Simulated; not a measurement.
SbS

```yaml
crystal:
  lattice:
    - [3.86944, 0.00000, 0.00000]
    - [0.05082, 5.00763, 0.00000]
    - [0.37268, 1.09611, 10.29758]
  atoms:
    - { symbol: Sb, position: [0.26907, 0.80763, 0.42131] }
    - { symbol: Sb, position: [0.73093, 0.19237, 0.57869] }
    - { symbol: S, position: [0.76149, 0.42451, 0.36166] }
    - { symbol: S, position: [0.23851, 0.57549, 0.63834] }
```

Atoms are numbered in the order listed.

The conventional cell has a = 3.869 Å, b = 5.008 Å, c = 10.362 Å, α = 83.91°, β = 87.94°, γ = 89.42°. Sb (atom 1) is surrounded by 1 S at 2.42 Å. S (atom 3) has 1 Sb at 2.42 Å as nearest neighbours.

The cell is the one relaxed in the Materials Project (mp-1065860), not relaxed further here; entries there can be hypothetical.

Spin–orbit coupling is left out, though it moves levels of the heavy atoms by tenths of an eV or more.

Levels of theory: DFT, r2SCAN, all-electron LAPW, scalar-relativistic; DFT, r2SCAN, PAW with the program's default frozen-core files, scalar-relativistic.

For LAPW: a Γ-centred 10×8×4 k mesh, Fermi–Dirac smearing of 0.05 eV, basis error target 1 meV/atom, no spin polarisation. PAW takes a cutoff of 500 eV at this cell (files made with PBE, cores remade for this functional). The runs share mesh, smearing and spin set-up. Values come from LAPW unless marked.

```yaml
Pressure_at_this_cell: -6.3 kbar
Band_gap: "none: bands cross the Fermi level, a metal"
Stress_xx_yy_zz_compression_positive: -0.19, -0.52, -1.19 GPa
Largest_force: 0.396 eV/Å on S3
Density_of_states_at_the_Fermi_level_0.2_eV_bin: 1.03 states/eV per cell
Löwdin_charges_with_0.23_e_of_the_cell_spilling_out_of_the_atomic_basis_so_their_sizes_and_signs_hang_on_that_basis: Sb1 0.48, S3 -0.37 e
Bader_charges_from_the_PAW_run: Sb1 +0.79, S3 -0.79 e
Volume_per_atom: 336.6 bohr³
```

Cost: of two timed runs behind this (inputs of 4 atoms), the shorter took 58 s of wall time and the longer 2 min, on one thread (processor not recorded). The program was a development build.
